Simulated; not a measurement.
Input and command of a calculation (plane waves; scalar-relativistic PAW potentials unless the input names others):

```yaml
crystal:
  lattice:
    - [0.0, 4.1298327428, 4.1298327428]
    - [4.1298327428, 0.0, 4.1298327428]
    - [4.1298327428, 4.1298327428, 0.0]
  atoms:
    - { symbol: Na, position: [0.25, 0.25, 0.25] }
    - { symbol: Na, position: [0.75, 0.75, 0.75] }
    - { symbol: Na, position: [0.5, 0.5, 0.5] }
    - { symbol: V, position: [0.0, 0.0, 0.0], spin: 1.66 }
    - { symbol: F, position: [0.2346932915, 0.2346932915, 0.7653067085] }
    - { symbol: F, position: [0.2346932915, 0.7653067085, 0.7653067085] }
    - { symbol: F, position: [0.7653067085, 0.7653067085, 0.2346932915] }
    - { symbol: F, position: [0.2346932915, 0.7653067085, 0.2346932915] }
    - { symbol: F, position: [0.7653067085, 0.2346932915, 0.7653067085] }
    - { symbol: F, position: [0.7653067085, 0.2346932915, 0.2346932915] }
basis:
  ecutwfc: 420
kpoints:
  mp_grid: { grid: [8, 8, 8] }
hamiltonian:
  xc: pbe
  hubbard: { sites: [{ species: V, l: d, u_eff: -5.0 }] }
scf:
  occupations: { method: gaussian, width: 0.1 }
  max_iter: 75
output:
  forces: true
  eigenvalues: true
  stress: true
magnetization:
  spin_polarized: true
```

```bash
dft run input.yaml --threads 1 --pin off --max-ram 2560MiB --backend cpu --events-out ev --progress --plain --runs-dir out
```

Abridged log:
```
Basis set: ecut = 420 eV, 2733 PW (Γ), exchange–correlation on 80×80×80 points (8 copies of the dense FFT grid, shifted against one another)
Bands: 52, of which v1, the nominal top of the filled ones, is band 41 counted from 1 (40 counted from 0)
Symmetry: 48 space group operations
k-points: 29 of 512
SCF iter   1: F=—  HF=-12254.633063 eV  |F-HF|=—  |Δ(HF+E_count)|=         —  Δρ=1.83e-1 (↑1.24e-1 ↓1.83e-1) dr2=1.45e2  dr2_m=1.75e0  M=0.538 μB ∫|m|=0.560 μB  β_m=0.30  ethr=3.10e-3  ⟨swp⟩=5.8  Hψ=10616  notcnv=0  defer=55
spin=Collinear: Kerker preconditioning applied to the charge; magnetization (m = ρ↑ − ρ↓) channel mixes plain (no charge-response kernel on spin).
SCF iter   2: F=—  HF=-12240.654421 eV  |F-HF|=—  |Δ(HF+E_count)|=    1.40e1  Δρ=1.00e-1 (↑1.00e-1 ↓4.55e-2) dr2=1.33e1  dr2_m=4.79e0  M=-1.320 μB ∫|m|=1.322 μB  β_m=0.30  ethr=3.10e-3  ⟨swp⟩=4.0  Hψ=6961  notcnv=0  defer=228
SCF iter   3: F=—  HF=-12238.544758 eV  |F-HF|=—  |Δ(HF+E_count)|=    2.11e0  Δρ=2.77e-2 (↑2.77e-2 ↓2.42e-2) dr2=3.30e0  dr2_m=9.92e-2  M=0.255 μB ∫|m|=0.258 μB  β_m=0.30  ethr=3.10e-3  ⟨swp⟩=3.0  Hψ=6277  notcnv=0  defer=162
SCF iter   4: F=—  HF=-12237.381123 eV  |F-HF|=—  |Δ(HF+E_count)|=    1.16e0  Δρ=1.75e-2 (↑1.30e-2 ↓1.75e-2) dr2=6.96e-1  dr2_m=1.95e-1  M=-0.046 μB ∫|m|=0.067 μB  β_m=0.30  ethr=3.10e-3  ⟨swp⟩=2.3  Hψ=6076  notcnv=0  defer=200
SCF iter   5: F=—  HF=-12237.161668 eV  |F-HF|=—  |Δ(HF+E_count)|=   2.19e-1  Δρ=1.15e-2 (↑8.77e-3 ↓1.15e-2) dr2=2.57e-1  dr2_m=5.84e-2  M=0.039 μB ∫|m|=0.047 μB  β_m=0.30  ethr=8.48e-4  ⟨swp⟩=2.3  Hψ=4505  notcnv=0  defer=209
SCF iter   6: F=—  HF=-12237.106220 eV  |F-HF|=—  |Δ(HF+E_count)|=   5.54e-2  Δρ=1.11e-2 (↑1.11e-2 ↓4.89e-3) dr2=1.21e-1  dr2_m=6.58e-2  M=-0.069 μB ∫|m|=0.076 μB  β_m=0.30  ethr=3.13e-4  ⟨swp⟩=2.0  Hψ=5853  notcnv=0  defer=212
SCF iter   7: F=—  HF=-12237.078742 eV  |F-HF|=—  |Δ(HF+E_count)|=   2.75e-2  Δρ=3.59e-3 (↑3.59e-3 ↓2.21e-3) dr2=2.47e-2  dr2_m=4.98e-3  M=0.079 μB ∫|m|=0.080 μB  β_m=0.30  ethr=1.48e-4  ⟨swp⟩=2.0  Hψ=3408  notcnv=0  defer=205
SCF iter   8: F=—  HF=-12237.086814 eV  |F-HF|=—  |Δ(HF+E_count)|=   8.07e-3  Δρ=5.70e-3 (↑2.75e-3 ↓5.70e-3) dr2=2.25e-2  dr2_m=2.01e-2  M=-0.042 μB ∫|m|=0.045 μB  β_m=0.30  ethr=3.01e-5  ⟨swp⟩=2.0  Hψ=5892  notcnv=0  defer=198
Mixer restart at iter 8: flushing history
spin-set hold released at iteration 8 (site moments contracting): the magnetisation degrees of freedom join the quasi-Newton model from the next iteration; the mixer history was flushed
   ...
SCF iter  11: F=—  HF=-12237.082748 eV  |F-HF|=—  |Δ(HF+E_count)|=   5.39e-5  Δρ=8.99e-4 (↑6.98e-4 ↓8.99e-4) dr2=6.49e-4  dr2_m=7.27e-4  M=0.006 μB ∫|m|=0.007 μB  β_m=0.45  ethr=1.02e-6  ⟨swp⟩=1.5  Hψ=2891  notcnv=0  defer=198
SCF iter  12: F=—  HF=-12237.082953 eV  |F-HF|=—  |Δ(HF+E_count)|=   2.06e-4  Δρ=1.63e-4 (↑1.63e-4 ↓1.17e-4) dr2=2.22e-4  dr2_m=9.32e-6  M=-0.002 μB ∫|m|=0.002 μB  β_m=0.73  ethr=7.91e-7  ⟨swp⟩=2.0  Hψ=5182  notcnv=0  defer=198
SCF iter  13: F=—  HF=-12237.082964 eV  |F-HF|=—  |Δ(HF+E_count)|=   1.01e-5  Δρ=2.19e-4 (↑1.82e-4 ↓2.19e-4) dr2=8.92e-5  dr2_m=4.66e-5  M=0.006 μB ∫|m|=0.006 μB  β_m=0.86  ethr=2.71e-7  ⟨swp⟩=1.7  Hψ=3517  notcnv=0  defer=198
SCF iter  14: F=—  HF=-12237.082947 eV  |F-HF|=—  |Δ(HF+E_count)|=   1.66e-5  Δρ=1.43e-4 (↑1.43e-4 ↓1.22e-4) dr2=8.29e-6  dr2_m=2.16e-5  M=0.004 μB ∫|m|=0.004 μB  β_m=0.93  ethr=1.09e-7  ⟨swp⟩=2.0  Hψ=3647  notcnv=0  defer=198
SCF iter  15: F=—  HF=-12237.082944 eV  |F-HF|=—  |Δ(HF+E_count)|=   2.46e-6  Δρ=5.72e-5 (↑5.72e-5 ↓3.93e-5) dr2=1.15e-6  dr2_m=2.88e-6  M=0.002 μB ∫|m|=0.002 μB  β_m=0.91  ethr=1.01e-8  ⟨swp⟩=2.0  Hψ=4019  notcnv=0  defer=198
SCF iter  16: F=—  HF=-12237.082944 eV  |F-HF|=—  |Δ(HF+E_count)|=   3.80e-8  Δρ=2.15e-5 (↑1.83e-5 ↓2.15e-5) dr2=2.07e-7  dr2_m=4.78e-7  M=0.001 μB ∫|m|=0.001 μB  β_m=0.95  ethr=1.40e-9  ⟨swp⟩=2.0  Hψ=5296  notcnv=0  defer=198
SCF iter  17: F=—  HF=-12237.082944 eV  |F-HF|=—  |Δ(HF+E_count)|=   8.40e-8  Δρ=1.03e-5 (↑1.03e-5 ↓9.91e-6) dr2=4.41e-8  dr2_m=1.26e-7  M= 0.000 μB ∫|m|=0.000 μB  β_m=0.98  ethr=1.22e-10  ⟨swp⟩=10.4  Hψ=11690  notcnv=0
SCF iter  18: F=-12237.082944 eV  HF=-12237.082944 eV  |F-HF|=7.03e-9  |Δ(HF+E_count)|=  3.55e-10  Δρ=1.12e-6 (↑1.12e-6 ↓9.91e-7) dr2=1.35e-8  dr2_m=4.95e-11  M=0.000 μB ∫|m|=0.000 μB  ethr=5.38e-11  ⟨swp⟩=3.0  Hψ=7897  notcnv=0
SCF 1 converged in 18 iterations: F = -12237.082944 eV  dr2 = 1.35e-8
WARN: the starting moments were not kept: the SCF closed with an absolute magnetisation of 2.4e-6 μB, where they sum to 1.66 μB in size (1 site). That is at most 0.1 of that sum. Measured as dr2_m measures the in/out step, that magnetisation stands 3.6e-12 eV from none, at or under the dr2_threshold of 1.0e-7 eV: it is no larger than a step whose dr2_m would equal this threshold. The system may hold no moment; this SCF shows only that its start led to no more than that. To try another start: raise the starting moments (crystal.atoms[].spin, magnetization.per_species, magnetization.initial_magn ...
SCF converged after 18 iterations
Magnetization: 0.0000 μB (41.0000 up, 41.0000 down)
Absolute magnetization: 0.0000 μB (∫|ρ↑−ρ↓|, with the PAW one-centre terms)
Spin contamination: 0.0000 ħ² per cell (⟨S²⟩ above its minimum at these occupations)
Per-site moments (μB) at R_I (Å): [(-1.09229405e-8, 1.20572440), (-1.09229405e-8, 1.20572440), (-1.74285151e-8, 0.90392967), (1.35737302e-6, 0.79962633), (1.62371461e-8, 0.79962633), (1.62371461e-8, 0.79962633), (1.62371461e-8, 0.79962633), (1.62371460e-8, 0.79962633), (1.62371461e-8, 0.79962633), (1.62371461e-8, 0.79962633)]
Free energy (F): -12237.082944 eV
Harris-Foulkes:  -12237.082944 eV  (|F-HF|=7.03e-9)
Internal energy: -12236.942914 eV  (E = F + TS)
E sigma→0 (E₀):  -12237.012929 eV
Entropy (-TS):   -0.140030 eV (-14.003 meV/atom)
Fermi energy:    6.179249 eV
--- Forces (eV/Å), atoms counted from 1 ---
  atom   1  Na     0.00000000     0.00000000     0.00000000
  atom   2  Na     0.00000000     0.00000000     0.00000000
  atom   3  Na     0.00000000     0.00000000     0.00000000
  atom   4  V      0.00000000     0.00000000     0.00000000
  atom   5  F      0.00000000     0.00000000    -0.13941748
  atom   6  F      0.13941748     0.00000000     0.00000000
  atom   7  F      0.00000000     0.00000000     0.13941748
  atom   8  F      0.00000000    -0.13941748     0.00000000
  atom   9  F      0.00000000     0.13941748     0.00000000
  atom  10  F     -0.13941748     0.00000000     0.00000000
--- Stress (GPa, compression-positive) ---
       -0.759118       0.000000       0.000000
        0.000000      -0.759118       0.000000
        0.000000       0.000000      -0.759118
  P = ⅓ Tr σ = -0.7591 GPa (-7.591 kbar)
Occupation matrices written to <dir>
```

Task: What should be changed?

Result: The fault is an enormous or negative U (hamiltonian.hubbard: not typed → {"sites": [{"species": "V", "l": "d", "u_eff": -5.0}]}, the first being the value of the sound run). Setting it back cures it. The run converged all the same, with an energy at zero smearing 433 meV/atom below the reference's (the Hamiltonian itself differs), pressure -0.76 GPa, largest force 0.139 eV/Å, no gap on the mesh, so convergence alone doesn't show that an input is right. A reference run on usual settings, whose relaxation ended at this geometry, converged, and the end of its own relaxation has pressure 0.03 GPa, largest force 0.000 eV/Å, no gap on the mesh.

Time: 51 s on 1 thread of Arm Neoverse V1 (shared host), peak memory 0.7 GiB.